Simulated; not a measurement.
# Li2CaSiO4 (database structure, charge +1): how the settings move a single-point run

Aim: see which settings change the result for Li2CaSiO4 (database structure, charge +1), by how much, and at what cost.

Computed with an electronic-structure code (reference: DFT r2SCAN, plane waves, PAW, scalar-relativistic, no spin polarisation, unless a step's input says otherwise).

1 further run of the same task is left out (it didn't finish).

**1. The system as given**

The structure is tetragonal, space group I-42m (No. 121). Conventional cell: a = 5.119 Å, b = 5.119 Å, c = 6.579 Å, α = 90.00°, β = 90.00°, γ = 90.00°. Around Si (site symmetry -42m) lie 4 O at 1.66 Å. Ca (site symmetry -42m) has 8 O at 2.44 to 2.72 Å as nearest neighbours. O (site symmetry m) has 1 Si at 1.66 Å and 2 Li at 1.99 Å as nearest neighbours. Li (site symmetry -4) has 4 O at 1.99 Å as nearest neighbours.

As a file:

```
Si Ca O Li
1.0
    -2.55968    2.55968    3.28950
     2.55968   -2.55968    3.28950
     2.55968    2.55968   -3.28950
Si Ca O Li
1 1 4 2
Direct
  0.00000 0.00000 0.00000
  0.50000 0.50000 0.00000
  0.33100 0.33100 0.37800
  0.66900 0.04700 0.00000
  0.95300 0.95300 0.62200
  0.04700 0.66900 0.00000
  0.75000 0.25000 0.50000
  0.25000 0.75000 0.50000
```

**2. Baseline**

Contents of input.yaml:

```yaml
crystal:
  lattice:
    - [-2.559684, 2.559684, 3.2895]
    - [2.559684, -2.559684, 3.2895]
    - [2.559684, 2.559684, -3.2895]
  atoms:
    - { symbol: Si, position: [0.0, 0.0, 0.0] }
    - { symbol: Ca, position: [0.5, 0.5, 0.0] }
    - { symbol: O, position: [0.331, 0.331, 0.378] }
    - { symbol: O, position: [0.669, 0.047, 0.0] }
    - { symbol: O, position: [0.953, 0.953, 0.622] }
    - { symbol: O, position: [0.047, 0.669, 0.0] }
    - { symbol: Li, position: [0.75, 0.25, 0.5] }
    - { symbol: Li, position: [0.25, 0.75, 0.5] }
  symmetry: { tolerance: 0.0003 }
kpoints:
  mp_grid: { grid: [5, 5, 5], shift: [0, 0, 0] }
magnetization:
  spin_polarized: false
scf:
  occupations: { method: fermi_dirac, width: 0.0999 }
hamiltonian:
  pseudopotentials: { kind: paw }
  xc: r2scan
total_charge: 1
basis:
  ecutwfc: 500
output:
  forces: true
  stress: true
  eigenvalues: true
  write_density: true
  write_potential: true
  elf: true
  volumetric_format: npy
```

Started as:

```
> dft run input.yaml --threads 1 --pin off --max-ram 2560MiB --backend cpu --events-out ev --progress --plain --runs-dir out
```

**3. Variant: mp_grid.shift [0.5, 0.5, 0.5], preconditioner none**

input.yaml, as its differences from that of step 2:

```diff
@@ -16,3 +16,3 @@
 kpoints:
-  mp_grid: { grid: [5, 5, 5], shift: [0, 0, 0] }
+  mp_grid: { grid: [5, 5, 5], shift: [0.5, 0.5, 0.5] }
 magnetization:
@@ -21,2 +21,3 @@
   occupations: { method: fermi_dirac, width: 0.0999 }
+  mixing: { preconditioner: none }
 hamiltonian:
@@ -31,5 +32 @@
   eigenvalues: true
-  write_density: true
-  write_potential: true
-  elf: true
-  volumetric_format: npy
```

**4. The same system, input altered**

input.yaml, as its differences from that of step 2:

```diff
@@ -21,2 +21,3 @@
   occupations: { method: fermi_dirac, width: 0.0999 }
+  convergence: { dr2_threshold: 0.0001 }
 hamiltonian:
@@ -26,3 +27,3 @@
 basis:
-  ecutwfc: 500
+  ecutwfc: "400 eV"
 output:
@@ -35 +36,2 @@
   volumetric_format: npy
+accuracy: low
```

**6. Changed: mixing.algorithm msr1, mixing.beta 0.1, xc pbesol, ecutwfc 350 eV**

input.yaml, as its differences from that of step 2:

```diff
@@ -21,8 +21,9 @@
   occupations: { method: fermi_dirac, width: 0.0999 }
+  mixing: { algorithm: msr1, beta: 0.1 }
 hamiltonian:
   pseudopotentials: { kind: paw }
-  xc: r2scan
+  xc: pbesol
 total_charge: 1
 basis:
-  ecutwfc: 500
+  ecutwfc: "350 eV"
 output:
@@ -31,5 +32 @@
   eigenvalues: true
-  write_density: true
-  write_potential: true
-  elf: true
-  volumetric_format: npy
```

(Steps that only read results are left out.)

What does the calculation give? Wanted: for each run, ending; energy change; pressure; gap; force.

As calculated:

| run | ending | energy change | pressure (GPa) | gap (eV) | force (eV/Å) | cycles | time |
| --- | --- | --- | --- | --- | --- | --- | --- |
| reference | converged | 0 | 7.5 | 0.00 | 0.46 | 8 | 14 s |
| 1: mp_grid.shift [0.5, 0.5, 0.5], preconditioner none | converged | +0.1 meV/atom | 7.5 | 0.00 | 0.46 | 7 | 11 s |
| 2: dr2_threshold 0.0001, ecutwfc 400 eV, accuracy low | converged | +4.9 meV/atom | 7.5 | 0.00 | 0.47 | 6 | 10 s |
| 3: mixing.algorithm msr1, mixing.beta 0.1, xc pbesol, ecutwfc 350 eV | converged | not comparable | 8.2 | 0.00 | 0.14 | 9 | 4.1 s |

Times don't compare one to one where runs were asked for different outputs or read a saved state (see the inputs); cycles may leave out searches for a lower state.

Residual by cycle in the longest SCF loop of each run; runs are numbered as in the table. The quantity is the density residual dr2, in eV.

```
cycle  reference   run 1    run 2    run 3
    1      0.862   0.863    0.854    0.479
    2      0.156  0.0636    0.157    0.383
    3     0.0265  0.0122   0.0258   0.0461
    4     0.0026  0.0016  0.00258   0.0168
    5     2.2e-4  7.7e-5   2.2e-4  0.00436
    6     1.4e-5  1.0e-6   1.4e-5   4.0e-4
    7     6.6e-7  4.9e-8        -   1.8e-5
    8     2.7e-8       -        -   5.9e-7
    9          -       -        -   2.9e-8
```

**Reading.** Of the converged runs whose energies compare with the reference's, «dr2_threshold 0.0001, ecutwfc 400 eV, accuracy low» moves the energy most (+4.9 meV/atom) and «mp_grid.shift [0.5, 0.5, 0.5], preconditioner none» least (+0.1 meV/atom). Runs 2 and 3 ran under the cutoff that the potentials recommend, as the log warns, so basis error is mixed into their values.

Caveats on the reference run: it is run without spin, though an odd electron count or open d shells could carry moments; its mesh is coarse for a cell with so small a gap or none; the charged cell sits in a uniform background, which enters energy and pressure.

Time and hardware: 4 of the runs behind this (inputs of 8 atoms) needed 4.1 to 14 s of wall time each, on one thread of Arm Neoverse V2. The hosts were shared with other jobs. The program was a development build.
